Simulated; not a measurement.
**YB₁₂, one structure, two calculations**

Cell: a Materials Project structure (computed, not necessarily an observed phase).

Space group Fm-3m (No. 225); a = 7.4915 Å.

| site | Wyckoff | site symmetry | x | y | z |
| --- | --- | --- | --- | --- | --- |
| Y | 4a | m-3m | 0.0000 | 0.0000 | 0.0000 |
| B | 48i | m.m2 | 0.3311 | 0.5000 | 0.3311 |

One atom of each set is listed; the run and its k-mesh use a cell of 13 atoms with edges of 5.30, 5.30, 5.30 Å.

First run. Level of theory: DFT, PBE, plane waves and PAW, scalar-relativistic, 420 eV cutoff, Γ-centred 8×8×8 k-points, Fermi–Dirac smearing 0.05 eV.

| site | V_zz (10²¹ V/m²) | η |
| --- | --- | --- |
| B | 1.12 | 0.91 |

Second run. The same atoms and settings, except that the functional is r2SCAN and the cutoff is 500 eV.

(1) Given the first result, estimate the second.

## Answers

(1) 

| site | V_zz | η | change of V_zz |
| --- | --- | --- | --- |
| B | 1.13 | 0.92 | +0.01 |

No V_zz moves by more than 0.01. Sites without a gradient aren't listed.

The run finds no gap above 0.1 eV (a metal, or nearly one), so the gradients can move by 10 % or more with the k-mesh.

Time and hardware: of two timed runs behind this (inputs of 13 atoms), the shorter needed 9.8 s of wall time and the longer 21 s, on one thread of Arm Neoverse V1. Launch command: `dft run input.yaml --threads 1 --pin off --max-ram 2560MiB --backend cpu --events-out ev --progress --plain --runs-dir out`. The hosts were shared, and the program was a development build.
